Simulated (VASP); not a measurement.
Crystal: SbAs.

```
Sb As
1.0
     2.03271    1.17359    3.71659
    -2.03271    1.17359    3.71659
     0.00000   -2.34718    3.71659
Sb As
1 1
Direct
  0.77090 0.77090 0.77090
  0.22910 0.22910 0.22910
```

The cell is a database's computed one.

- Program: VASP 6.6.1
- Task: relaxation of cell and atoms
- Functional: PBEsol
- Potentials or basis: VASP PAW PBE potentials, release 64 (Sb, As)
- Cutoff: 600 eV
- k mesh: 8 × 8 × 8
- Occupations: fermi-dirac, width 0.05 eV
- Spin: no spin polarisation

At the start: pressure -1.5 GPa; volume 26.60 Å³/atom.

Where does the relaxation end?

Over 9 steps the energy falls by 15.4 meV/atom and the volume is 25.10 Å³/atom (-5.6 %); space group R3m (No. 160, to 0.05 Å).

Step by step:
```tsv
step	energy change (eV)	largest force (eV/Å)	pressure (GPa)	volume (Å³)
1	0.0000	0.1554	-1.51	53.20
2	-0.0117	0.3043	0.48	51.28
3	-0.0117	0.3113	0.57	51.20
4	-0.0223	0.1713	0.45	50.68
5	-0.0283	0.0803	0.47	49.52
6	-0.0290	0.0265	0.42	49.80
7	-0.0301	0.0580	-0.36	50.37
8	-0.0301	0.0531	-0.23	50.27
9	-0.0307	0.0021	-0.06	50.20
```

Final structure:
```
Sb As
1.0
     2.03129    1.17276    3.51244
    -2.03129    1.17276    3.51244
     0.00000   -2.34553    3.51244
Sb As
1 1
Direct
  0.76637 0.76637 0.76637
  0.23363 0.23363 0.23363
```

Caveat: the PAW data sets were made with another functional, which shifts forces and pressure a little.

Timing: the PBEsol cell relaxation behind this (2 atoms in its input) took 2.3 min (wall time) on one MPI rank of Intel Xeon Platinum 8259CL (Skylake/Cascade Lake). Launch command: `mpirun -np 1 vasp_std > vasp.out`. The host was shared with other jobs, which can slow a run.
